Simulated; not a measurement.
GeSe2O6: Electric field gradients

The cell is a computed structure from the Materials Project (it need not be an observed phase), atoms as given.

```xyz
36
Lattice="7.7981 0.0000 0.0000 0.0000 7.7981 0.0000 0.0000 0.0000 7.7981" Properties=species:S:1:pos:R:3 pbc="T T T"
Ge    3.8991    3.8991    3.8991
Ge    3.8991    0.0000    0.0000
Ge    0.0000    3.8991    0.0000
Ge    0.0000    0.0000    3.8991
Se    6.4732    5.2240    2.5741
Se    1.3250    1.3250    1.3250
Se    5.2240    2.5741    6.4732
Se    2.5741    6.4732    5.2240
Se    1.3250    2.5741    5.2240
Se    6.4732    6.4732    6.4732
Se    2.5741    5.2240    1.3250
Se    5.2240    1.3250    2.5741
O     5.7617    4.1211    3.6845
O     2.0364    0.2220    0.2145
O     5.9355    3.6770    7.5836
O     1.8626    7.5761    4.1136
O     3.6845    5.7617    4.1211
O     0.2145    2.0364    0.2220
O     7.5836    5.9355    3.6770
O     4.1136    1.8626    7.5761
O     4.1211    3.6845    5.7617
O     0.2220    0.2145    2.0364
O     3.6770    7.5836    5.9355
O     7.5761    4.1136    1.8626
O     2.0364    3.6770    4.1136
O     5.7617    7.5761    7.5836
O     1.8626    4.1211    0.2145
O     5.9355    0.2220    3.6845
O     4.1136    2.0364    3.6770
O     7.5836    5.7617    7.5761
O     0.2145    1.8626    4.1211
O     3.6845    5.9355    0.2220
O     3.6770    4.1136    2.0364
O     7.5761    7.5836    5.7617
O     4.1211    0.2145    1.8626
O     0.2220    3.6845    5.9355
```

Sites (sets of like atoms) are named by element and the number of their first atom in this list.

The numbers come from a DFT calculation (r2SCAN, plane waves and PAW, scalar-relativistic, 500 eV cutoff, Γ-centred 3×3×3 k-points, Fermi–Dirac smearing 0.02 eV).

V_zz is the principal component of the electric field gradient with the largest magnitude, η = (V_xx − V_yy)/V_zz and C_Q = eQV_zz/h.

73Ge: I = 9/2, Q = -196.0 mb; 17O: I = 5/2, Q = -25.58 mb. Q values from Pyykkö, Mol. Phys. 116, 1328 (2018).

```tsv
site	atoms (order as listed)	first shell	V_xx, V_yy, V_zz (10²¹ V/m²)	η	C_Q (MHz)
Ge	1, 2, 3, 4	6 O at 1.89 Å	-0.24, -0.24, 0.48	0.00	-2.27
Se	5, 6, 7, 8, 9, 10, …	3 O at 1.72 Å	16.89, 16.89, -33.8	0.00	–
O	13, 14, 15, 16, 17, 18, …	1 Se at 1.72 Å, 1 Ge at 1.89 Å, angle 124°	-3.86, -11.09, 14.95	0.48	-9.25
```

An axis of threefold or higher order runs through Ge and Se, so V_zz lies along it and η is zero. At O V_zz points along the shorter of its two bonds, to Se (within 12°).

Se has no stable isotope with a ground-state quadrupole moment in the table, so no C_Q is given.

The run behind this (36 atoms in its input) took 97 s of wall time on one thread of Arm Neoverse V1. The command was `dft run input.yaml --threads 1 --pin off --max-ram 2560MiB --backend cpu --events-out ev --progress --plain --runs-dir out`. The host was shared, so the time is rough. The program was a development build.
